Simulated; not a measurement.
# BiSI: levels at named points, part 2 of 2

Aim: the gap, band edges and levels at named points of BiSI.

unnamed code; DFT PBE+D3(BJ), scalar-relativistic, plane waves, PAW. The steps go on from the part before. Steps at another level of theory say so in their titles or inputs.

**4. The run at HSE06**

input.yaml reads:

```yaml
crystal:
  lattice:
    - [8.4625035567, 0.0, 0.0]
    - [0.0, 4.1575442148, 0.0]
    - [0.0, 0.0, 10.1990207262]
  atoms:
    - { symbol: Bi, position: [0.1373433145, 0.25, 0.8770779626] }
    - { symbol: Bi, position: [0.8626566855, 0.75, 0.1229220374] }
    - { symbol: Bi, position: [0.6373433145, 0.25, 0.6229220374] }
    - { symbol: Bi, position: [0.3626566855, 0.75, 0.3770779626] }
    - { symbol: S, position: [0.8392616836, 0.25, 0.9476826992] }
    - { symbol: S, position: [0.1607383164, 0.75, 0.0523173008] }
    - { symbol: S, position: [0.3392616836, 0.25, 0.5523173008] }
    - { symbol: S, position: [0.6607383164, 0.75, 0.4476826992] }
    - { symbol: I, position: [0.5077848608, 0.25, 0.1684319375] }
    - { symbol: I, position: [0.4922151392, 0.75, 0.8315680625] }
    - { symbol: I, position: [1.0077848608, 0.25, 0.3315680625] }
    - { symbol: I, position: [-0.0077848608, 0.75, 0.6684319375] }
basis:
  ecutwfc: 420
kpoints:
  mp_grid: { grid: [2, 4, 2] }
  band_path:
    path:
      - [0.0, 0.0, 0.0]
      - [0.5, 0.0, 0.0]
      - [0.5, 0.5, 0.0]
      - [0.0, 0.5, 0.0]
      - [0.0, 0.0, 0.5]
      - [0.5, 0.0, 0.5]
      - [0.5, 0.5, 0.5]
      - [0.0, 0.5, 0.5]
      - [0.0, 0.0, 0.442708]
      - [0.268229, 0.0, 0.424479]
    npoints: 1
hamiltonian:
  xc: hse06
scf:
  occupations: { method: fixed }
  n_extra_bands: 9
output:
  eigenvalues: true
```

Command:

```sh
$ dft run input.yaml --threads 8 --pin off --max-ram 22528MiB --backend cpu --events-out ev --progress --plain --runs-dir out
```

Standard output:

```text
Warning: RAYON_NUM_THREADS=8 ignored (pool sized by the plan → 8); use --threads N
scf.n_extra_bands = 9 over 76 filled bands (N_el = 152.0): the run solves 85 bands
Engine: dft, aarch64-unknown-linux-gnu
Pseudopotentials: kind: paw
Pseudopotential: Bi, paw, valence charge 15, recommended cutoff 420 eV (normal), Bi.paw
Pseudopotential: S, paw, valence charge 6, recommended cutoff 420 eV (normal), S.paw
Pseudopotential: I, paw, valence charge 17, recommended cutoff 420 eV (normal), I.paw
Functional definition: HSE06
  parameter a = 0.25
  parameter omega = 0.11/bohr
  exchange = pbe_x - a*pbe_x_sr(omega) + a*exact_x_sr(omega)
  correlation = pbe_c
davidson cushion auto → on  (no smearing: the cushion is to keep the highest requested band from converging to the state above it; pin scf.eigensolver.cushion to override)
Crystal: 12 atoms, lattice volume = 358.835 Å³
Basis set: ecut = 420 eV, 6967 PW (Γ)
Bands: 85, of which v1, the nominal top of the filled ones, is band 76 counted from 1 (75 counted from 0)
Symmetry: 8 space group operations
Space group: Pnma (ITA 62), of the structure as read, at distance tolerance 7.1e-5 Å
k-points: 12 of 16
Non-local potential: Bi, projectors of the file, l = 0: 2, l = 1: 2, l = 2: 2, l = 3: 2
Non-local potential: S, projectors of the file, l = 0: 2, l = 1: 2, l = 2: 2
Non-local potential: I, projectors of the file, l = 0: 2, l = 1: 2, l = 2: 2, l = 3: 2
PAW form: soft (Blöchl's): semilocal exchange-correlation on the pseudo side does not see the compensation charge
PAW frozen core: Bi, regenerated for the run's functional, and the local potential with it (the file was generated under x = pbe(κ = 0.804, μ = 0.2195149727645171), c = pbe(β = 0.06672455060314922))
PAW frozen core: S, regenerated for the run's functional, and the local potential with it (the file was generated under x = pbe(κ = 0.804, μ = 0.2195149727645171), c = pbe(β = 0.06672455060314922))
PAW frozen core: I, regenerated for the run's functional, and the local potential with it (the file was generated under x = pbe(κ = 0.804, μ = 0.2195149727645171), c = pbe(β = 0.06672455060314922))
PAW one-centre angular grid: Bi, 590 points (default); XC on 64 Gauss nodes
PAW one-centre angular grid: S, 110 points (default); XC on 64 Gauss nodes
PAW one-centre angular grid: I, 590 points (default); XC on 96 Gauss nodes
Initial density: superposition of atomic densities (neutral atoms: chi_scale 0, normalization atom), corrected by the library's trained network
Initial wavefunctions: pseudopotential atomic-orbital guess
Functional: x = pbe(κ = 0.804, μ = 0.2195149727645171), c = pbe(β = 0.06672455060314922), warm-up for x = pbe(κ = 0.804, μ = 0.2195149727645171) + 0.25 (exact − pbe) at short range (hse, ω = 0.20786987370883472 Å⁻¹), c = pbe(β = 0.06672455060314922); HSE06 as pw.x's `hse` composes it (authors' and Libxc's form: `xc: wpbeh`)
SCF iter   1: F=—  HF=-83250.729623 eV  |F-HF|=—  |Δ(HF+E_count)|=         —  Δρ=1.17e-3  dr2=3.22e-3  ethr=1.77e-3  ⟨swp⟩=6.9  Hψ=4314  notcnv=0
preconditioner: auto → none  [insulator: Δε(μ)=1.788 eV  Ē_g=7.977 eV  n_scr=78 (ndim 8)  ℏωp=16.6 eV  f_vac=0.001]
SCF iter   2: F=—  HF=-83250.739075 eV  |F-HF|=—  |Δ(HF+E_count)|=   9.45e-3  Δρ=6.40e-4  dr2=1.31e-3  ethr=2.12e-6  ⟨swp⟩=7.3  Hψ=4442  notcnv=0  defer=10
SCF iter   3: F=—  HF=-83250.739925 eV  |F-HF|=—  |Δ(HF+E_count)|=   8.50e-4  Δρ=3.61e-4  dr2=6.46e-4  ethr=8.59e-7  ⟨swp⟩=4.1  Hψ=3008  notcnv=0  defer=1
iter 4 solved again at ethr=2.70e-8 eV; its pass at ethr=4.25e-7 eV (dr2=4.11e-5 eV) is discarded
SCF iter   4: F=-83250.740211 eV  HF=-83250.740190 eV  |F-HF|=2.04e-5  |Δ(HF+E_count)|=   2.66e-4  Δρ=1.14e-4  dr2=4.27e-5  ethr=2.70e-8  ⟨swp⟩=3.7  Hψ=4973  notcnv=0
SCF 1 stopped early in 4 iterations: F = -83250.740211 eV  dr2 = 4.27e-5
Initial density: handed on by an earlier stage of this run
Initial wavefunctions: those handed on with the density
Functional: x = pbe(κ = 0.804, μ = 0.2195149727645171) + 0.25 (exact − pbe) at short range (hse, ω = 0.20786987370883472 Å⁻¹), c = pbe(β = 0.06672455060314922); HSE06 as pw.x's `hse` composes it (authors' and Libxc's form: `xc: wpbeh`)
Exchange kernel: α = 0.2500, screened, ω = 0.2079 Å⁻¹, Wigner–Seitz truncation, v(0) = 1040.8975 eV·Å³, q-mesh 2×4×2, nearest image of the exchange supercell L = 16.63 Å, pair-density grid 40×24×48, without the augmentation charges, whose exchange is taken in its separable form by FFT convolution over the k-point mesh (sized by the pseudopotential files, 60×30×72 at the most), smooth part of the exact exchange by density-matrix convolution
Frozen-core exchange: fock
SCF iter   1: F=—  HF=-83286.313845 eV  |F-HF|=—  |Δ(HF+E_count)|=         —  Δρ=4.41e-3  dr2=9.86e-2  ethr=2.81e-7  ⟨swp⟩=8.5  Hψ=5942  notcnv=0
preconditioner: auto → none  [insulator: Δε(μ)=2.536 eV  Ē_g=9.220 eV  n_scr=78 (ndim 8)  ℏωp=16.6 eV  f_vac=0.001]
SCF iter   2: F=—  HF=-83286.288248 eV  |F-HF|=—  |Δ(HF+E_count)|=   2.56e-2  Δρ=1.89e-3  dr2=2.28e-2  ethr=2.81e-7  ⟨swp⟩=6.9  Hψ=4919  notcnv=0
SCF iter   3: F=—  HF=-83286.319390 eV  |F-HF|=—  |Δ(HF+E_count)|=   3.11e-2  Δρ=1.42e-3  dr2=7.61e-3  ethr=2.81e-7  ⟨swp⟩=5.2  Hψ=4526  notcnv=0
SCF iter   4: F=—  HF=-83286.317437 eV  |F-HF|=—  |Δ(HF+E_count)|=   1.95e-3  Δρ=4.03e-4  dr2=7.09e-4  ethr=2.81e-7  ⟨swp⟩=4.2  Hψ=3241  notcnv=0
SCF iter   5: F=—  HF=-83286.318840 eV  |F-HF|=—  |Δ(HF+E_count)|=   1.40e-3  Δρ=2.00e-4  dr2=3.56e-4  ethr=2.81e-7  ⟨swp⟩=3.1  Hψ=2710  notcnv=0
SCF iter   6: F=-83286.318744 eV  HF=-83286.318757 eV  |F-HF|=1.31e-5  |Δ(HF+E_count)|=   8.23e-5  Δρ=6.14e-5  dr2=2.16e-5  ethr=2.13e-7  ⟨swp⟩=3.6  Hψ=2613  notcnv=0
SCF 2 stopped early in 6 iterations: F = -83286.318744 eV  dr2 = 2.16e-5
hybrid outer 1: dexx = +4.042e-2 eV, tail = 1.54e-4 eV
Exchange kernel: α = 0.2500, screened, ω = 0.2079 Å⁻¹, Wigner–Seitz truncation, v(0) = 1040.8975 eV·Å³, q-mesh 2×4×2, nearest image of the exchange supercell L = 16.63 Å, pair-density grid 40×24×48, without the augmentation charges, whose exchange is taken in its separable form by FFT convolution over the k-point mesh (sized by the pseudopotential files, 60×30×72 at the most), smooth part of the exact exchange by density-matrix convolution
Frozen-core exchange: fock
SCF iter   1: F=—  HF=-83286.317454 eV  |F-HF|=—  |Δ(HF+E_count)|=         —  Δρ=4.66e-5  dr2=7.76e-6  ethr=5.08e-7  ⟨swp⟩=2.2  Hψ=2249  notcnv=0
preconditioner: auto → none  [insulator: Δε(μ)=2.500 eV  Ē_g=9.196 eV  n_scr=78 (ndim 8)  ℏωp=16.6 eV  f_vac=0.001]
SCF iter   2: F=—  HF=-83286.317456 eV  |F-HF|=—  |Δ(HF+E_count)|=   1.52e-6  Δρ=2.10e-5  dr2=1.54e-6  ethr=4.25e-9  ⟨swp⟩=4.1  Hψ=3462  notcnv=0
SCF iter   3: F=—  HF=-83286.317458 eV  |F-HF|=—  |Δ(HF+E_count)|=   1.85e-6  Δρ=7.80e-6  dr2=3.20e-7  ethr=8.42e-10  ⟨swp⟩=4.5  Hψ=2963  notcnv=0
iter 4 solved again at ethr=7.46e-12 eV; its pass at ethr=1.92e-10 eV (dr2=1.13e-8 eV) is discarded
SCF iter   4: F=-83286.317458 eV  HF=-83286.317458 eV  |F-HF|=2.97e-9  |Δ(HF+E_count)|=   5.97e-8  Δρ=2.37e-6  dr2=2.13e-8  ethr=7.46e-12  ⟨swp⟩=3.4  Hψ=5580  notcnv=0
SCF 3 converged in 4 iterations: F = -83286.317458 eV  dr2 = 2.13e-8
hybrid outer 2: dexx = +2.232e-6 eV, tail = 7.92e-8 eV, Δε = 3.00e-3 eV (about 9.79e-5 eV left of the loop's levels)
NSCF: frozen V_eff on 10 k-points
hybrid SCF converged: 2 outer / 10 inner (+4 warm-up), last move |dexx| = 2.23e-6 eV, tail = 7.92e-8 eV
Stability not checked: this state was not tested for a lower state beside it, because the functional holds exact exchange (a hybrid, or Hartree-Fock), whose exchange loop this test does not read (fock_operator; see scf.lower_state_search)
Free energy (F): -83286.317458 eV
Frozen-core exchange: fock
Harris-Foulkes:  -83286.317458 eV  (|F-HF|=2.97e-9)
Internal energy: -83286.317458 eV  (E = F + TS)
E sigma→0 (E₀):  -83286.317458 eV
Fermi energy:    6.839439 eV
--- Per-component energies (eV) ---
  E_band       = -2176.122367
  E_kinetic    = 2375.964158
  E_local      = -14278.151439  (includes V_loc(G=0)·N_el)
  E_nonlocal   = 2005.284108
  E_hartree    = 6139.246224
  E_xc         = -1211.500414
  E_vxc        = -1154.116586  (∫ρ·V_xc dr)
  E_exx        = -384.973378  (= α·E_x^exact, valence–valence)
  E_paw        = -64265.064876  (= ΣΔE_a)
  E_vpaw       = -2633.648024  (= ΣTr[D̂ρ^β])
  E_aug_tail   = -0.001725  (compensation charges beyond the density's cutoff)
  E_ewald      = -13665.922445
  E_core_change = -1.197671  (= ΣΔE_core)
  E_smearing   = -0.000000  (= −TS)
  E_closure    = -0.000000  (closes the sum)
  Σ components = -83286.317458   (vs F -83286.317458, Δ=0.00e0)
--- Band table (eV; the first three rows and the last of 12) ---
  k-point 0: bands = ["-39.4981", "-39.4981", "-39.4980", "-39.4980", "-39.4978", "-39.4978", "-39.4974", "-39.4974", "-39.4452", "-39.4451", "-39.4447", "-39.4446", "-39.4145", "-39.4145", "-39.4142", "-39.4142", "-39.4054", "-39.4054", "-39.4052", "-39.4052", "-17.6059", "-17.6049", "-17.5998", "-17.5997", "-17.5996", "-17.5995", "-17.5924", "-17.5923", "-17.5842", "-17.5829", "-17.5721", "-17.5720", "-17.5423", "-17.5415", "-17.5413", "-17.5408", "-17.5353", "-17.5341", "-17.5188", "-17.5186", "-8.2447", "-7.9187", "-6.3189", "-6.0806", "-5.9399", "-5.9307", "-5.8012", "-5.6933", "-3.7313", "-3.2936", "-2.2750", "-1.5600", "2.5027", "2.9821", "3.3969", "3.7038", "3.7444", "3.7917", "3.9884", "4.2618", "5.1232", "5.2019", "5.3844", "5.4765", "5.5139", "5.5460", "5.6602", "5.7346", "5.8246", "5.9536", "5.9618", "6.1224", "6.2349", "6.2707", "6.4063", "6.4662", "9.5481", "9.7061", "10.0865", "10.2425", "10.3242", "10.7726", "10.8308", "10.8607", "10.8709"]
  k-point 1: bands = ["-39.4981", "-39.4981", "-39.4980", "-39.4980", "-39.4978", "-39.4978", "-39.4974", "-39.4974", "-39.4451", "-39.4451", "-39.4446", "-39.4446", "-39.4145", "-39.4145", "-39.4142", "-39.4142", "-39.4054", "-39.4054", "-39.4052", "-39.4052", "-17.6054", "-17.6054", "-17.5998", "-17.5998", "-17.5996", "-17.5996", "-17.5923", "-17.5923", "-17.5836", "-17.5836", "-17.5720", "-17.5720", "-17.5419", "-17.5419", "-17.5411", "-17.5411", "-17.5347", "-17.5347", "-17.5187", "-17.5187", "-8.0964", "-8.0964", "-6.1994", "-6.1994", "-6.0161", "-6.0161", "-5.6105", "-5.6105", "-3.6291", "-3.6291", "-1.8548", "-1.8548", "2.6994", "2.6994", "3.5780", "3.5780", "4.0425", "4.0425", "4.1101", "4.1101", "4.9607", "4.9607", "5.1600", "5.1600", "5.2496", "5.2496", "5.7764", "5.7764", "5.7925", "5.7925", "6.3082", "6.3082", "6.3588", "6.3588", "6.8394", "6.8394", "9.3868", "9.3868", "10.0457", "10.0457", "10.2409", "10.2409", "10.8684", "10.8684", "11.5061"]
  k-point 2: bands = ["-39.4979", "-39.4979", "-39.4978", "-39.4978", "-39.4978", "-39.4978", "-39.4975", "-39.4975", "-39.4451", "-39.4450", "-39.4447", "-39.4447", "-39.4145", "-39.4145", "-39.4143", "-39.4143", "-39.4052", "-39.4052", "-39.4051", "-39.4051", "-17.6154", "-17.6154", "-17.6112", "-17.6110", "-17.5870", "-17.5866", "-17.5829", "-17.5824", "-17.5795", "-17.5785", "-17.5710", "-17.5706", "-17.5479", "-17.5469", "-17.5418", "-17.5414", "-17.5281", "-17.5273", "-17.5225", "-17.5217", "-7.7872", "-7.4837", "-6.0136", "-5.9278", "-5.8412", "-5.7250", "-5.5798", "-5.5559", "-4.0199", "-3.8087", "-2.5957", "-2.1762", "2.4945", "2.5195", "2.7159", "2.7995", "3.0573", "3.5800", "4.0659", "4.0908", "4.2806", "4.3478", "4.3568", "4.7896", "5.1185", "5.1518", "5.1620", "5.7127", "5.8304", "5.9801", "6.1501", "6.2355", "6.3846", "6.5883", "6.6869", "6.7527", "9.8802", "10.3359", "10.3402", "10.3605", "10.5523", "10.5963", "10.9538", "10.9738", "11.7483"]
  k-point 11: bands = ["-39.4977", "-39.4977", "-39.4977", "-39.4977", "-39.4976", "-39.4976", "-39.4976", "-39.4976", "-39.4449", "-39.4449", "-39.4449", "-39.4449", "-39.4145", "-39.4145", "-39.4145", "-39.4145", "-39.4049", "-39.4049", "-39.4049", "-39.4049", "-17.6230", "-17.6230", "-17.6230", "-17.6230", "-17.5776", "-17.5776", "-17.5776", "-17.5776", "-17.5705", "-17.5705", "-17.5705", "-17.5705", "-17.5469", "-17.5469", "-17.5469", "-17.5469", "-17.5219", "-17.5219", "-17.5219", "-17.5219", "-6.5153", "-6.5153", "-6.5153", "-6.5153", "-5.4973", "-5.4973", "-5.4973", "-5.4973", "-3.5941", "-3.5941", "-3.5941", "-3.5941", "2.2572", "2.2572", "2.2572", "2.2572", "3.4826", "3.4826", "3.4826", "3.4826", "4.1511", "4.1511", "4.1511", "4.1511", "5.0728", "5.0728", "5.0728", "5.0728", "5.7534", "5.7534", "5.7534", "5.7534", "6.3626", "6.3626", "6.3626", "6.3626", "10.2829", "10.2829", "10.2829", "10.2829", "11.1499", "11.1499", "11.1499", "11.1499", "12.1447"]
```

Wall time 2.3 min (8 threads of Arm Neoverse V2, shared host); peak memory 8.5 GiB.

Levels at named points, in eV from the top of the last band filled by count:

```
  point  band 74  band 75  band 76  band 77  band 78  band 79
      Γ    -0.58    -0.45    -0.39     2.69     2.85     3.23
      X    -0.34    -0.13    -0.13     2.98     2.98     3.14
      S    -0.68    -0.68    -0.68     3.76     3.76     3.76
      Y    -0.80    -0.70    -0.70     3.07     3.07     4.04
      Z    -0.50    -0.02    -0.02     2.53     2.53     3.19
      U    -0.23    -0.16    -0.16     2.48     2.48     3.27
      R    -0.49    -0.49    -0.49     3.43     3.43     3.43
      T    -0.71    -0.08    -0.08     2.93     2.93     3.29
   top*    -0.46    -0.06     0.00     2.49     2.60     3.13
bottom*    -0.37    -0.12    -0.04     2.40     2.50     3.23
```

* Points where the relaxation's level has its edges, typed into the path; another level's edges can lie beside them.

**5. All levels side by side**

```
                          level  k mesh  gap (eV)  least direct gap (eV)              top at           bottom at  CPU time (s)
PBE+D3(BJ) on the hybrid's mesh   2×4×2      1.69                   1.72  (0.00, 0.00, 0.44)  (0.27, 0.00, 0.42)            30
                          HSE06   2×4×2      2.40                   2.44  (0.00, 0.00, 0.44)  (0.27, 0.00, 0.42)          1000
```

Gaps are by band count over the mesh and the named points; a gap of 0 means that the bands overlap or touch.

**6. Summary of results**

This closing draws on all 2 parts.

| quantity | value |
| --- | --- |
| gap, HSE06 | 2.40 eV, indirect |

What this shows: At HSE06 the gap is 2.40 eV, from (0.00, 0.00, 0.44) to (0.27, 0.00, 0.42). These runs have no spin-orbit coupling; with Bi, I it would split and shift bands.
